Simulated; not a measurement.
**LiMnAs under changes of volume**

One of the cells (18.341 Å³/atom); the others are scaled copies at fixed shape and fractional positions:

```xyz
6
Lattice="4.2344 0.0000 0.0000 0.0000 4.2344 0.0000 0.0000 0.0000 6.1375" Properties=species:S:1:pos:R:3 pbc="T T T"
As    2.1172    0.0000    1.4853
As    0.0000    2.1172    4.6522
Mn    2.1172    2.1172    0.0000
Mn    0.0000    0.0000    0.0000
Li    2.1172    2.1172    3.0688
Li    0.0000    0.0000    3.0688
```

```yaml
Program: an electronic-structure code
Functional: PBE
Potentials_or_basis: built-in PAW
Cutoff: "420 eV (not typed: the program's choice for these potentials)"
k_mesh: 6 × 6 × 5
Occupations: fermi-dirac, width 0.05 eV
Spin: non-collinear spin, ferromagnetic start, spin-orbit coupling
Starting_moments: "[[0.0, 0.0, 0.0], [0.0, 0.0, 0.0], [2.309, 2.309, 2.309], [2.309, 2.309, 2.309], [0.0, 0.0, 0.0], [0.0, 0.0, 0.0]] μB"
```

```tsv
volume (Å³/atom)	energy over the lowest point (meV/atom)	pressure (GPa)	moment (μB per cell)	largest force (eV/Å)
17.592	0.00	-0.7	7.56	0.526
17.967	?	?	?	?
18.341	6.44	-1.9	8.00	0.537
18.715	11.39	-2.3	8.26	0.520
19.090	17.05	-2.7	8.46	0.517
```

What does the run at 17.967 Å³/atom give?

Energy over the lowest point 2.35 meV/atom; pressure -1.4 GPa; moment 7.77 μB per cell; largest force 0.537 eV/Å.

Worked out: A Birch-Murnaghan fit of order 2 (a polynomial in V^(-2/3)) to the other rows has no minimum within the range. It gives 2.68 meV/atom at 17.967 Å³/atom, against the run's 2.35, and -dE/dV = -1.4 GPa, against -1.4. A parabola through the other rows of the moment, of slope 0.61 μB per Å³/atom there, gives 7.79 μB, against the run's 7.77.

Energies are extrapolated to zero smearing.

Caveats: only a ferromagnetic start was run, and an antiferromagnetic order may lie lower in energy; the thresholds are loose for stress.

Time and hardware: 5 timed runs behind this (PBE single point with spin-orbit coupling; inputs of 6 atoms) took 3.6 to 5.9 min of wall time each (median 4.4 min), on 2 threads of Arm Neoverse V1. Launch command: `dft run input.yaml --threads 2 --pin off --max-ram 5120MiB --backend cpu --events-out ev --progress --plain --runs-dir out`. The hosts were shared, so the times are rough. The program was a development build.
